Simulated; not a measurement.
# NaLuS2 and NaLuSe₂: one element swapped

```xyz
4
Lattice="3.9506 0.0000 0.0000 -1.9753 3.4213 0.0000 0.0000 -2.2809 6.7181" Properties=species:S:1:pos:R:3 pbc="T T T"
Lu    1.9753   -1.1404    3.3591
Na    0.0000    0.0000    0.0000
S     0.0000    0.0000    4.8665
S     1.9753    1.1404    1.8516
```

All energies were calculated with an electronic-structure code (r2SCAN; 500 eV; 8×8×8 Γ-centred mesh; fermi-dirac occupations of width 0.100 eV). Spin: none. Single points at fixed atoms.

Now every S is replaced by Se on the same fractional sites, and the cell goes from 22.70 to 23.90 Å³ an atom (a = 4.019 Å, b = 4.019 Å, c = 7.217 Å, α = 106.17°, β = 90.00°, γ = 120.00°; 8×8×8 Γ-centred mesh, fermi-dirac occupations of width 0.100 eV).

Question: How do gap, charges, pressure and binding respond?

Answer: The runs give:

| quantity | NaLuS2 | NaLuSe₂ |
| --- | --- | --- |
| gap on the mesh (eV) | 2.78 | 2.29 |
| pressure (GPa) | -3.1 | 2.0 |
| formation energy (eV/atom) | -2.101 | -1.933 |

Mean Bader charges in e: S -1.44 becomes Se -1.39; Lu +2.01 → +1.92, Na +0.87 → +0.86. Se is about as electronegative as S (Pauling 2.55 against 2.58), and the charges barely move. The gap on the mesh goes from 2.78 to 2.29 eV. At these unrelaxed cells the formation energy of NaLuS2 is the lower, by 0.17 eV an atom.

Origins: NaLuS2, a database entry at a slightly scaled volume; NaLuSe2, a known structure type with other elements put in, at an estimated volume. An invented cell need not be a known compound.

Caveats: atoms and cells are not relaxed; pressure is positive in compression; a dash marks a value that doesn't apply or isn't given.

Run times: of two timed runs behind this (inputs of 4 atoms), the shorter needed 45 s of wall time and the longer 61 s, on one thread (processor not recorded). The program was a development build.
